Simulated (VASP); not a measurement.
Wanted: an ASE script for a VASP 6.6.1 run.

| Property | Result |
| --- | --- |
| Task | single point |
| Functional | PBE |
| Potentials or basis | VASP PAW PBE potentials, release 54 (Ni, H) |
| Cutoff | 520 eV |
| k mesh | 12 × 12 × 12 |
| Occupations | gaussian, width 0.02 eV |
| Spin | collinear spin, ferromagnetic start |
| Starting moments | [1.0, 0.0] μB |
| Further INCAR settings | ALGO = Normal; EDIFF = 1.00e-06 |

The structure of NiH lies in NiH.cif:

```cif
data_NiH
_cell_length_a 2.60027381
_cell_length_b 2.60027381
_cell_length_c 2.60027381
_cell_angle_alpha 60.00000000
_cell_angle_beta 60.00000000
_cell_angle_gamma 60.00000000
_space_group_name_H-M_alt 'P1'
_space_group_name_Hall 'P 1'
_space_group_IT_number 1
loop_
_space_group_symop_operation_xyz
'x,y,z'
loop_
_atom_site_label
_atom_site_type_symbol
_atom_site_symmetry_multiplicity
_atom_site_Wyckoff_symbol
_atom_site_fract_x
_atom_site_fract_y
_atom_site_fract_z
_atom_site_occupancy
Ni1 Ni 1 a 0.0000000000 0.0000000000 0.0000000000 1
H1 H 1 a 0.5000000000 0.5000000000 0.5000000000 1
```

The cell comes from a database or a generator and needn't be the stable form of this composition.

These files were run (other wordings do the same):

run.py

```python
from ase.calculators.vasp import Vasp
from ase.dft.bandgap import bandgap
from ase.io import read

atoms = read('NiH.cif')
atoms.set_initial_magnetic_moments([1.0, 0.0])
calc = Vasp(
    directory='calc',
    xc='pbe',
    pp='PBE',
    setups='recommended',
    pp_version='54',
    prec='Accurate',
    encut=520,
    ediff=1e-06,
    ismear=0,
    sigma=0.02,
    lreal=False,
    lasph=True,
    nelm=150,
    algo='Normal',
    isif=2,
    lwave=False,
    lcharg=False,
    ispin=2,
    lorbit=11,
    lmaxmix=4,
    kpts=[12, 12, 12],
    gamma=True,
)
atoms.calc = calc

print('energy (eV):', atoms.get_potential_energy())
print('free energy (eV):', atoms.get_potential_energy(force_consistent=True))
print('forces (eV/A):')
print(atoms.get_forces())
print('stress (eV/A^3, Voigt):', atoms.get_stress())
print('Fermi level (eV):', calc.get_fermi_level())
print('moment (muB):', atoms.get_magnetic_moment())
print('site moments (muB):', atoms.get_magnetic_moments())
gap, top, bottom = bandgap(calc)
print('band gap (eV):', gap, 'from (spin, k, band)', top, 'to', bottom)
```

Potentials or basis: VASP PAW PBE potentials, release 54 (Ni, H).

The run is started by

```console
$ python run.py
```

It gave:

```
Pressure                                              : 7.9 GPa
Band gap on the k mesh                                : none (metal or under the smearing width)
Net moment                                            : -0.02 μB per cell
Valence electrons inside the program's atomic spheres : Ni 9.46; H 0.54
```

Wall time 20 s on 1 thread of Intel(R) Xeon(R) Platinum 8488C (Sapphire Rapids), with other jobs on the host, peak memory 0.14 GiB.
